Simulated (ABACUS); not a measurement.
## NiS under changes of volume

One of the cells (13.562 Å³/atom); the others are scaled copies at fixed shape and fractional positions:

```
Ni S
1.0
     3.42500    0.00000    0.00000
    -1.71250    2.96614    0.00000
     0.00000    0.00000    5.34000
Ni S
2 2
Direct
  0.00000 0.00000 0.50000
  0.00000 0.00000 0.00000
  0.66667 0.33333 0.75000
  0.33333 0.66667 0.25000
```

| Item | Value |
| --- | --- |
| Program | ABACUS 3.10.1 |
| Functional | PBE |
| Potentials or basis | PseudoDojo NC SR 0.4.1 PBE standard |
| Cutoff | 1333 eV |
| Density cutoff | 5333 eV |
| Basis | plane waves |
| k mesh | 9 × 9 × 5 |
| Occupations | fermi-dirac, width 0.05 eV |
| Spin | collinear spin, ferromagnetic start |
| Starting moments | [1.0, 1.0, 0.0, 0.0] μB |

| volume (Å³/atom) | energy over the lowest point (meV/atom) | pressure (GPa) |
| --- | --- | --- |
| 12.749 | 13.80 | 7.4 |
| 13.020 | 4.18 | 4.0 |
| 13.291 | 0.00 | 0.9 |
| 13.562 | 0.68 | -1.8 |
| 13.834 | ? | ? |
| 14.105 | 14.56 | -6.3 |
| 14.376 | 26.87 | -8.2 |

**Question.** What does the run at 13.834 Å³/atom give?

**Answer.** Energy over the lowest point 5.69 meV/atom; pressure -4.2 GPa.

Worked out: A Birch-Murnaghan fit of order 3 (a polynomial in V^(-2/3)) to the other rows has its minimum at 13.39 Å³/atom with B0 = V·E''(V) = 136 GPa and B' = 4.7 at fixed shape and positions, which overstates the stiffness. It gives 5.70 meV/atom at 13.834 Å³/atom, against the run's 5.69, and -dE/dV = -4.1 GPa, against -4.2.

Energies are extrapolated to zero smearing.

Run times: 7 timed runs behind this (PBE equation of state; inputs of 4 atoms) needed 65 s to 1.9 min of wall time each (median 74 s), on 4 MPI ranks of Intel Xeon Platinum 8488C (Sapphire Rapids). Launch command: `OMP_NUM_THREADS=1 mpirun -np 4 abacus > log`. The hosts were shared, so the times are rough.
